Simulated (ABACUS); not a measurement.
SiC (Moissanite 3C):

```
Si C
1.0
    -2.17900    0.00000    2.17900
     0.00000    2.17900    2.17900
    -2.17900    2.17900    0.00000
Si C
1 1
Direct
  0.00000 0.00000 0.00000
  0.25000 0.25000 0.25000
```

Base run:

| Property | Result |
| --- | --- |
| Program | ABACUS 3.10.1 |
| Functional | HCTH407 |
| Potentials or basis | unnamed-code NC PBE |
| Cutoff | 1116 eV |
| Density cutoff | 4463 eV |
| Basis | plane waves |
| k mesh | 8 × 8 × 8 |
| Occupations | fermi-dirac, width 0.05 eV |
| Spin | no spin polarisation |

Its results: band gap on the k mesh 1.74 eV, indirect (least direct gap 4.89 eV); pressure -1.3 GPa.

Task: The run is repeated on the same cell with these changes: functional from HCTH407 to RPBE; potentials or basis from unnamed-code NC PBE to PseudoDojo NC SR 0.4.1 PBE standard. What comes out?

Result: Band gap on the k mesh 1.42 eV, indirect (least direct gap 4.60 eV); pressure 4.1 GPa.

Caveats: the potentials were made for another functional, which shifts forces and pressure.

A k mesh can miss the band edges.

Not every run made on this cell is shown here.

Wall time of the runs with 2 atoms in the input: RPBE band structure, 5.1 s on 4 MPI ranks of AMD EPYC 7R43 (Zen 3); HCTH407 band structure, 5.7 s on 4 MPI ranks of Intel Xeon Platinum 8259CL (Skylake/Cascade Lake). This isn't a like-for-like benchmark. The hosts were shared with other jobs, which can slow a run.
